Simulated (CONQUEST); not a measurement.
The system is PtSe2 (Sudovikovite).

```
Pt Se
1.0
     3.72400    0.00000    0.00000
     0.00000    5.06200    0.00000
     0.00000    0.00000    6.45016
Pt Se
2 4
Cartesian
  0.0000 0.0000 0.0000
  1.8620 0.0000 3.2251
  0.0000 3.7965 2.1501
  1.8620 3.7965 5.3751
  0.0000 1.2655 4.3001
  1.8620 1.2655 1.0750
```

- Program: CONQUEST 1.3
- Task: single point
- Functional: PBE
- Potentials or basis: PseudoDojo NC PBE, DZ, grid cutoff 120 Ha
- k mesh: 7 × 5 × 4
- Occupations: fermi-dirac, width 0.05 eV
- Spin: no spin polarisation

On this cell: pressure 13.5 GPa; largest force 1.885 eV/Å; band gap on the k mesh none (metal or under the smearing width).

The same run follows on a disturbed copy (atoms moved at random, drawn with an rms of 0.05 Å):

```
Pt Se
1.0
     3.72400    0.00000    0.00000
     0.00000    5.06200    0.00000
     0.00000    0.00000    6.45016
Pt Se
2 4
Direct
  0.01696 0.00660 0.00567
  0.51696 0.00660 0.50567
  0.00617 0.74000 0.32517
  0.50617 0.74000 0.82517
  0.48894 0.24631 0.16619
  0.98894 0.24631 0.66619
```

**Question.** What does the disturbed cell give?

**Answer.** The energy (extrapolated to zero smearing) moves by +39.5 meV/atom; pressure 13.4 GPa; largest force 2.923 eV/Å; band gap on the k mesh none (metal or under the smearing width).

Forces on the atoms (eV/Å):
```
Pt  -1.769 -1.332 -1.536
Pt  -1.769 -1.332 -1.536
Se   0.292 -1.099  0.939
Se   0.292 -1.099  0.939
Se   1.437  2.462  0.643
Se   1.437  2.462  0.643
```

Stress tensor (GPa, compression positive):
```
14.11  3.31  2.15
 3.31 11.36 -1.08
 2.15 -1.08 14.86
```

Caveats: the atomic basis is small; the basis of atomic orbitals isn't converged, which shifts pressures, moduli and gaps; forces of over 1 eV/Å show positions far from the minimum, so gaps and moduli don't describe the material at rest (some runs).

Timing: of two timed runs behind this (PBE single point), the shorter took 28 s of wall time and the longer 31 s, on one thread of AMD EPYC 9B45 (Zen 5). Launch command: `Conquest`. The hosts were shared with other jobs.
